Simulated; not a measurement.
Crystal: CSO.

```
CELL_PARAMETERS angstrom
2.60072 -3.62786 0.00000
2.60072 3.62786 0.00000
-0.93099 0.00000 4.14162
ATOMIC_POSITIONS crystal
S 0.31168 0.31168 0.99850
O 0.78374 0.78374 0.43643
C 0.58039 0.58039 0.24835
```

The cell comes from a database or a generator and needn't be the stable form of this composition.

Base run:

* Program: an electronic-structure code
* Functional: r2SCAN
* Potentials or basis: all-electron LAPW, scalar-relativistic
* Cutoff: 786 eV
* Density cutoff: 3143 eV
* Basis error allowed: 0.002 eV/atom
* k mesh: 7 × 7 × 7
* Occupations: fermi-dirac, width 0.05 eV
* Spin: no spin polarisation

Its results: band gap on the k mesh 5.37 eV, indirect (least direct gap 5.45 eV); pressure -1.7 GPa; largest force 1.686 eV/Å.

Problem. After a change of settings the same cell gave: band gap on the k mesh 4.78 eV, indirect (least direct gap 4.86 eV); pressure -2.2 GPa; largest force 1.404 eV/Å. Which change was it?
A. functional from r2SCAN to PBEsol; potentials or basis from all-electron LAPW, scalar-relativistic to all-electron LAPW, non-relativistic
B. functional from r2SCAN to PBEsol
C. functional from r2SCAN to LDA
D. functional from r2SCAN to PBEsol; basis error allowed from 0.002 eV/atom to 0.001 eV/atom

Solution. C.

r2SCAN gives the wider gap, since meta-GGAs in the generalised Kohn-Sham scheme recover part of the derivative discontinuity.

Caveats: forces of over 1 eV/Å show positions far from the minimum, so gaps and moduli don't describe the material at rest.

Not every run made on this cell is shown here.

Wall time of the runs with 3 atoms in the input: PBEsol single point, 1.8 min; PBEsol band structure (3 runs), 80 s to 4.1 min each; r2SCAN band structure, 4.8 min; LDA band structure, 4.9 min. They ran on 2 threads of various AMD EPYC, Arm Neoverse and Intel Xeon processors. The times give a sense of scale, and aren't a controlled comparison. The hosts were shared, so the times are rough. The program was a development build.
